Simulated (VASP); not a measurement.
# Pd: an input that fails (molecular dynamics with a thermostat)

Pd, Fm-3m (no. 225), 12 atoms in the cell.

INCAR:
```
SYSTEM = Pd
GGA = PE
PREC = Normal
ENCUT = 250
EDIFF = 1E-5
NELMIN = 4
NELM = 60
ALGO = Fast
LREAL = Auto
LASPH = .TRUE.
ISMEAR = -1
SIGMA = 0.103
ISYM = 0
LWAVE = .FALSE.
LCHARG = .FALSE.
IBRION = 0
NSW = 71
POTIM = 4.0
TEBEG = 1200
TEEND = 1200
ISIF = 2
RANDOM_SEED = 388088 0 0
MDALGO = 3
LANGEVIN_GAMMA = 2000
KPAR = 8
```

KPOINTS:
```
k-points
0
Gamma
  3 3 2
```

POSCAR:
```
Pd
1.0
    0.0000000000      3.8930000000      3.8930000000
    3.8930000000      0.0000000000      3.8930000000
    5.8395000000      5.8395000000      0.0000000000
Pd
12
Direct
    0.0000000000      0.0000000000      0.0000000000
    0.0000000000      0.0000000000      0.3333333333
    0.0000000000      0.0000000000      0.6666666667
    0.0000000000      0.5000000000      0.0000000000
    0.0000000000      0.5000000000      0.3333333333
    0.0000000000      0.5000000000      0.6666666667
    0.5000000000      0.0000000000      0.0000000000
    0.5000000000      0.0000000000      0.3333333333
    0.5000000000      0.0000000000      0.6666666667
    0.5000000000      0.5000000000      0.0000000000
    0.5000000000      0.5000000000      0.3333333333
    0.5000000000      0.5000000000      0.6666666667
```

Commands:
```
cat potpaw_PBE.64/Pd/POTCAR > POTCAR
mpirun -np 8 vasp_std > vasp.out
```

VASP stops with:
```
Error: convergence problem! ---->  I REFUSE TO CONTINUE WITH THIS SICK JOB ... BYE!!! <----
```

Cause: friction far too strong.

Cost: the VASP run behind this (12 atoms in its input) lasted 14 s of wall time on 8 MPI ranks of Intel Xeon Platinum 8488C (Sapphire Rapids). The host was shared with other jobs.
